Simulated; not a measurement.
# BaO (Fm-3m): notebook

Aim: see how the results for BaO move with the level of theory and the settings. Levels: r2SCAN, LDA. Tasks: band structure, phonons, elastic constants.

Everything below comes from runs of the program. Logs are shortened: lines on timing, memory, paths and dates and some standing lists are left out, and cuts for length are marked.

### 1 The crystal as given

The structure is cubic, space group Fm-3m (No. 225). The conventional cell has a = 5.500 Å, b = 5.500 Å, c = 5.500 Å, α = 90.00°, β = 90.00°, γ = 90.00°. Ba (site symmetry m-3m) is surrounded by 6 O at 2.75 Å. O (site symmetry m-3m) is surrounded by 6 Ba at 2.75 Å.

### 2 Band structure, r2SCAN

File input.yaml:

```yaml
crystal:
  lattice:
    - [0.0, 2.75, 2.75]
    - [2.75, 0.0, 2.75]
    - [2.75, 2.75, 0.0]
  atoms:
    - { symbol: Ba, position: [0.0, 0.0, 0.0] }
    - { symbol: O, position: [0.5, 0.5, 0.5] }
hamiltonian:
  xc: r2scan
  pseudopotentials: { kind: paw }
kpoints:
  mp_grid: { grid: [8, 8, 8] }
  band_path:
    path:
      - [[0.0, 0.0, 0.0], [0.5, 0.0, 0.5], [0.5, 0.25, 0.75], [0.375, 0.375, 0.75], [0.0, 0.0, 0.0], [0.5, 0.5, 0.5], [0.625, 0.25, 0.625], [0.5, 0.25, 0.75], [0.5, 0.5, 0.5], [0.375, 0.375, 0.75]]
      - [[0.625, 0.25, 0.625], [0.5, 0.0, 0.5]]
    npoints: 14
scf:
  occupations: { method: fermi_dirac, width: 0.05 }
  n_extra_bands: 6
output:
  forces: true
  stress: true
  eigenvalues: true
  fatbands: true
```

Potentials or basis: built-in PAW.

On the command line:

```
$ dft run input.yaml --threads 2 --pin off --max-ram 5632MiB --backend cpu --events-out ev --progress --plain --runs-dir out
```

Log:

```text
Warning: RAYON_NUM_THREADS=2 ignored (pool sized by the plan → 2); use --threads N
scf.n_extra_bands = 6 over 8 filled bands (N_el = 16.0): the run solves 14 bands
Engine: dft, x86_64-unknown-linux-gnu
Pseudopotentials: kind: paw
Pseudopotential: Ba, paw, valence charge 10, recommended cutoff 500 eV (meta_gga), Ba.paw
Pseudopotential: O, paw, valence charge 6, recommended cutoff 500 eV (meta_gga), O.paw
Functional definition: r2SCAN
  parameter k0 = 0.174
  parameter k1 = 0.065
  parameter a1 = 4.9479
  exchange = r2scan_x(k0 = k0, k1 = k1, a1 = a1)
  correlation = r2scan_c
Crystal: 2 atoms, lattice volume = 41.594 Å³
Basis set: ecut = 500 eV, 1067 PW (Γ), exchange–correlation on 120×120×120 points (64 copies of the dense FFT grid, shifted against one another)
Bands: 14, of which v1, the nominal top of the filled ones, is band 8 counted from 1 (7 counted from 0)
Symmetry: 48 space group operations
Space group: Fm-3m (ITA 225), of the structure as read, at distance tolerance 3.5e-5 Å
k-points: 29 of 512
Non-local potential: Ba, projectors of the file, l = 0: 3, l = 1: 2, l = 2: 2, l = 3: 2
Non-local potential: O, projectors of the file, l = 0: 2, l = 1: 2, l = 2: 1
PAW form: soft (Blöchl's): semilocal exchange-correlation on the pseudo side does not see the compensation charge
PAW frozen core: Ba, regenerated for the run's functional (the file was generated under x = pbe(κ = 0.804, μ = 0.2195149727645171), c = pbe(β = 0.06672455060314922))
PAW frozen core: O, regenerated for the run's functional (the file was generated under x = pbe(κ = 0.804, μ = 0.2195149727645171), c = pbe(β = 0.06672455060314922))
PAW one-centre angular grid: Ba, 302 points (default); XC on 160 Gauss nodes
PAW one-centre angular grid: O, 302 points (default); XC on 160 Gauss nodes
Initial density: superposition of atomic densities (neutral atoms: chi_scale 0, normalization atom), corrected by the library's trained network
Initial wavefunctions: pseudopotential atomic-orbital guess
Functional: x = r2scan, c = r2scan; τ floored in thin density (d = 2e-4 eV/Å³)
SCF iter   1: F=—  HF=-6535.866864 eV  |F-HF|=—  |Δ(HF+E_count)|=         —  Δρ=1.00e-2  dr2=6.24e-2  dr2_τ=5.21e-2  ethr=1.77e-3  ⟨swp⟩=7.2  Hψ=3113  notcnv=0  defer=3
preconditioner: auto → none  [insulator: Δε(μ)=2.519 eV  Ē_g=15.346 eV  σ=0.050 eV  W_gap=1.00  n_scr=14 (ndim 8)  ℏωp=21.5 eV  f_vac=0.000  D(μ)=0.00/eV (n_scr^D=0)  ε∞_Penn≈3.0]
SCF iter   2: F=—  HF=-6535.966401 eV  |F-HF|=—  |Δ(HF+E_count)|=   9.95e-2  Δρ=1.24e-2  dr2=4.89e-2  dr2_τ=8.39e-3  ethr=3.90e-4  ⟨swp⟩=3.1  Hψ=1027  notcnv=0  defer=54
SCF iter   3: F=—  HF=-6535.956180 eV  |F-HF|=—  |Δ(HF+E_count)|=   1.02e-2  Δρ=2.23e-3  dr2=1.23e-3  dr2_τ=1.40e-4  ethr=3.05e-4  ⟨swp⟩=2.2  Hψ=562  notcnv=0  defer=54
SCF iter   4: F=—  HF=-6535.956071 eV  |F-HF|=—  |Δ(HF+E_count)|=   1.09e-4  Δρ=5.07e-4  dr2=3.62e-5  dr2_τ=7.44e-6  ethr=7.68e-6  ⟨swp⟩=2.1  Hψ=641  notcnv=0  defer=54
SCF iter   5: F=—  HF=-6535.956087 eV  |F-HF|=—  |Δ(HF+E_count)|=   1.60e-5  Δρ=7.37e-5  dr2=1.25e-6  dr2_τ=1.74e-7  ethr=2.26e-7  ⟨swp⟩=2.7  Hψ=599  notcnv=0  defer=54
SCF iter   6: F=—  HF=-6535.956089 eV  |F-HF|=—  |Δ(HF+E_count)|=   1.69e-6  Δρ=1.74e-5  dr2=1.23e-7  dr2_τ=9.74e-9  ethr=6.25e-10  ⟨swp⟩=10.2  Hψ=3071  notcnv=0
SCF iter   7: F=-6535.956088 eV  HF=-6535.956089 eV  |F-HF|=9.50e-9  |Δ(HF+E_count)|=   9.30e-9  Δρ=5.08e-6  dr2=1.14e-8  dr2_τ=9.57e-10  ethr=6.25e-10  ⟨swp⟩=4.9  Hψ=1646  notcnv=0
SCF 1 converged in 7 iterations: F = -6535.956088 eV  dr2 = 1.14e-8
NSCF: frozen V_eff on 142 k-points
SCF converged after 7 iterations
Free energy (F): -6535.956088 eV
Harris-Foulkes:  -6535.956089 eV  (|F-HF|=9.50e-9)
Internal energy: -6535.956088 eV  (E = F + TS)
E sigma→0 (E₀):  -6535.956088 eV
Fermi energy:    9.813407 eV
--- Per-component energies (eV) ---
  E_band       = -19.830195
  E_kinetic    = 346.903511
  E_local      = -553.580714  (includes V_loc(G=0)·N_el)
  E_nonlocal   = 103.265560
  E_hartree    = 198.757858
  E_xc         = -232.780475
  E_vxc        = -256.655464  (∫ρ·V_xc dr)
  E_paw        = -5411.126347  (= ΣΔE_a)
  E_vpaw       = -71.586639  (= ΣTr[D̂ρ^β])
  E_aug_tail   = 0.001035  (compensation charges beyond the density's cutoff)
  E_vtau       = 14.304801  (kinetic-family band-sum trace: ∫τ·v_τ [+ j·A + Jᵃ·Aᵃ] dr)
  E_ewald      = -987.434990
  E_core_change = 0.038475  (= ΣΔE_core)
  E_smearing   = -0.000000  (= −TS)
  E_closure    = -0.000000  (closes the sum)
  Σ components = -6535.956088   (vs F -6535.956088, Δ=0.00e0)
--- Forces (eV/Å), atoms counted from 1 ---
  atom   1  Ba    -0.00000000     0.00000000    -0.00000000
  atom   2  O      0.00000000    -0.00000000     0.00000000
  max |Σ_I F_I| component: 3.06e-29 eV/Å
--- Stress (GPa, compression-positive) ---
        1.913964       0.000000       0.000000
        0.000000       1.913964      -0.000000
        0.000000       0.000000       1.913964
  P = ⅓ Tr σ = 1.9140 GPa (19.140 kbar)
--- Band table (eV; the first three rows and the last of 29) ---
  k-point 0: bands = ["-17.9323", "-7.4040", "-1.9907", "-1.9907", "-1.9907", "8.1067", "8.1067", "8.1067", "12.9395", "13.8153", "13.8153", "13.8153", "16.3043", "16.3043"]
  k-point 1: bands = ["-17.8902", "-7.5126", "-2.0382", "-2.0088", "-2.0088", "7.8174", "7.9244", "7.9244", "13.4641", "13.6798", "14.0898", "14.0898", "16.6883", "16.6883"]
  k-point 2: bands = ["-17.7859", "-7.7770", "-2.1460", "-2.0514", "-2.0514", "7.2530", "7.5290", "7.5290", "13.4084", "14.8458", "14.8458", "15.1302", "17.6071", "17.6071"]
  k-point 28: bands = ["-17.5475", "-7.8239", "-3.1254", "-3.1254", "-2.0796", "7.1929", "8.4086", "8.4086", "13.5592", "13.5592", "16.2264", "18.7719", "18.9605", "18.9605"]
```

Wall time 1.4 s (2 threads of AMD EPYC 9R45 (Zen 5), shared host); peak memory 0.49 GiB.

Results:

- Free energy: -6535.9561 eV
- Pressure: 1.9 GPa
- Band gap on the k mesh: 2.29 eV, direct
- Band gap along the path: 2.29 eV, direct

Levels at the corners of the path, in eV from the valence-band top:
```csv
point,band 6,band 7,band 8,band 9,band 10,band 11
Γ,-0.54,-0.54,-0.54,4.29,5.17,5.17
X,-0.27,-0.27,0.00,2.29,6.70,9.09
W,-1.46,-0.24,-0.24,4.91,4.91,7.58
K,-1.00,-0.85,-0.16,3.73,6.87,7.74
Γ,-0.54,-0.54,-0.54,4.29,5.17,5.17
L,-2.03,-1.60,-1.60,5.37,7.77,7.77
U,-1.00,-0.85,-0.16,3.73,6.87,7.74
W,-1.46,-0.24,-0.24,4.91,4.91,7.58
L,-2.03,-1.60,-1.60,5.37,7.77,7.77
K,-1.00,-0.85,-0.16,3.73,6.87,7.74
U,-1.00,-0.85,-0.16,3.73,6.87,7.74
X,-0.27,-0.27,0.00,2.29,6.70,9.09
```

Caveat: spin-orbit coupling is left out, which moves the levels of the heavy elements; the PAW data sets come from PBE, with cores solved anew for the run's functional, which leaves a small shift of forces and pressure. r2SCAN opens gaps a little over a GGA but as a rule still falls short of measured ones.

(Continued in part 2 of 2.)
